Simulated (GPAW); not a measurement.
MgS3: single point with PBEsol

MgS3:

```
CELL_PARAMETERS angstrom
4.23063 0.00000 0.00000
0.00000 4.83045 0.00000
0.00000 0.00000 3.66443
ATOMIC_POSITIONS crystal
S 0.50301 0.50996 0.63787
S 0.99555 0.01179 0.34758
S 0.49939 0.00058 0.55951
Mg 0.99363 0.49585 0.11031
```

The cell comes from a database or a generator and needn't be the stable form of this composition.

The cell isn't the ideal one: atoms moved at random, drawn with an rms of 0.05 Å.

```yaml
Program: GPAW 26.7.0
Task: single point
Functional: PBEsol
Potentials_or_basis: PAW data sets generated in the run's folder for this functional
Cutoff: 800 eV
Basis: pw
k_mesh: 6 × 6 × 7
Occupations: fermi-dirac, width 0.05 eV
Spin: no spin polarisation
Maxiter: 150
```

```json
{
  "Pressure": "-1.6 GPa",
  "Largest force": "0.553 eV/Å",
  "Band gap on the k mesh": "none (metal or under the smearing width)"
}
```

Forces in eV/Å, atoms in the order of the input:
```
S   -0.100 -0.086  0.221
S    0.070 -0.548  0.010
S    0.011  0.284 -0.116
Mg   0.019  0.350 -0.115
```

Stress tensor (GPa, compression positive):
```
-2.29 -0.02  0.00
-0.02 -1.25 -0.29
 0.00 -0.29 -1.34
```

Levels at points of the mesh, in eV from the Fermi level:
```
           k point  band 10  band 11  band 12  band 13  band 14  band 15  band 16  band 17  band 18  band 19
(0.00, 0.00, 0.00)    -3.28    -2.87    -2.85    -2.41    -0.79     0.75     3.32     3.67     4.12     4.62
(0.00, 0.50, 0.00)    -3.60    -3.01    -2.58    -2.40    -1.45    -1.07     3.42     3.52     4.01     5.34
(0.50, 0.00, 0.00)    -4.41    -3.81    -3.57    -1.78     0.98     1.23     3.37     3.67     3.79     5.00
(0.50, 0.50, 0.00)    -3.60    -2.86    -1.89    -1.46    -1.28     0.88     1.01     3.48     3.52     4.74
```

Run time: 3.2 min on 1 thread of Arm Neoverse V1, with other jobs on the host, peak memory 0.47 GiB.
